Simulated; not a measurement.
# What strain does to CaO2H2 (P-3m1)

CaO2H2 (started from an entry of an open crystallographic database) with hydrogen sites as listed, relaxed with r2SCAN+rVV10. It is trigonal, P-3m1 (No. 164); conventional cell a = 3.568 Å, c = 4.763 Å, 10.50 Å³ an atom. Ca has 6 O at 2.36 Å; H has 1 O at 0.96 Å; O has 1 H at 0.96 Å and 3 Ca at 2.36 Å.

The axes x, y and z are those of this cell:
```
Ca H O
1.0
     3.56766    0.00000    0.00000
    -1.78383    3.08969    0.00000
     0.00000    0.00000    4.76290
Ca H O
1 2 2
Direct
  0.00000 0.00000 0.00000
  0.33333 0.66667 0.55747
  0.66667 0.33333 0.44253
  0.33333 0.66667 0.75977
  0.66667 0.33333 0.24023
```

Unstrained: With PBE the gap is 4.400 eV and direct, at Γ. The r2SCAN gap is direct at Γ: 5.003 eV. The HSE06 gap is direct at Γ: 6.132 eV. Meshes: PBE 12×12×6, r2SCAN 12×12×6, HSE06 6×6×4. Strains are changes of length per length. After each strain the atoms were relaxed again with r2SCAN+rVV10 within the symmetry that the strain leaves, so tilts or polar shifts that break it weren't tested; points keep the names that they have in the unstrained zone. The values are computed, spin-unpolarised, and not measurements.

Changes of the least gap in eV (an overlap counts as a negative gap):
```csv
strain,volume change (%),space group,PBE,r2SCAN,HSE06
isotropic -2.18 % on every length,-6.4,P-3m1,+0.299,+0.323,+0.325
uniaxial +3.83 % along y,+3.8,C2/m,-0.239,-0.256,-0.259
"epitaxial -2.69 % in the xy plane, free normal strain +1.59 %",-3.8,P-3m1,+0.210,+0.232,+0.234
```

Isotropic -2.18 % on every length. HSE06: the gap goes from 6.132 to 6.457 eV (+0.325 eV). Stress change with PBE, compression positive: xx +4.31, yy +4.31, zz +2.90 GPa. For HSE06, dE_g/d ln V = -4.9 eV over this step.

Uniaxial +3.83 % along y, other directions held. HSE06: the gap goes from 6.132 to 5.873 eV (-0.259 eV). Stress change with PBE, compression positive: xx -1.33, yy -4.12, zz -0.73, yz -0.03 GPa.

Epitaxial -2.69 % in the xy plane, free normal strain +1.59 %. HSE06: the gap goes from 6.132 to 6.366 eV (+0.234 eV). Stress change with PBE, compression positive: xx +4.11, yy +4.11, zz +0.23 GPa.

The meshes of the hybrids are coarse, so their gaps aren't converged to the digits shown.

Wall time of the runs with 5 atoms in the input: PBE single point (4 runs), 1.7 to 5 s each; r2SCAN single point (4 runs), 3.6 to 9.2 s each; HSE06 single point (4 runs), 21 to 42 s each. They ran on 4 threads of Arm Neoverse V1. Launch command: `dft run input.yaml --threads 4 --pin off --max-ram 4608MiB --backend cpu --events-out ev --progress --plain --runs-dir out`. The times give a sense of scale, and aren't a controlled comparison. The hosts were shared with other jobs. The program was a development build.
